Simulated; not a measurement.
# Bi: the effect of target pressure

Crystal: Bi.

```
Bi
1.0
     3.23838    0.00000    0.00000
     0.00000    3.22164    0.00000
    -0.08045    0.00000    6.44389
Bi
2
Direct
  0.54425 0.00000 0.74958
  0.45575 0.00000 0.25042
```

This isn't the form of Bi at room conditions, which is rhombohedral.

Alike in all runs:

```yaml
Program: an electronic-structure code
Task: relaxation of cell and atoms
Functional: PBEsol
Potentials_or_basis: all-electron LAPW, scalar-relativistic
Basis_error_allowed: 0.001 eV/atom
k_mesh: 8 × 8 × 4
Occupations: fermi-dirac, width 0.05 eV
Spin: no spin polarisation
```

Each run relaxes the cell or the atoms first.

```tsv
target pressure	relaxed volume (Å³/atom)
0 GPa	33.25
5 GPa	29.95
10 GPa	?
20 GPa	25.78
30 GPa	24.19
```

Problem. What does the run with target pressure 10 GPa give?

Solution. Relaxed volume 28.03 Å³/atom.

Worked out: In Murnaghan's law V^(-B') rises as a straight line in P. The other rows fit best with B' = 5.2, V0 = 33.24 Å³/atom and B0 = 37 GPa, which gives 28.09 Å³/atom at 10 GPa, against the run's 28.03.

Caveats: the volume moved by over 15 % (some runs).

Run times: 5 timed runs behind this (PBEsol cell relaxation; inputs of 2 atoms) took 3.4 to 8.7 min of wall time each (median 5.1 min), on one thread of Arm Neoverse V2. The hosts were shared with other jobs. The program was a development build.
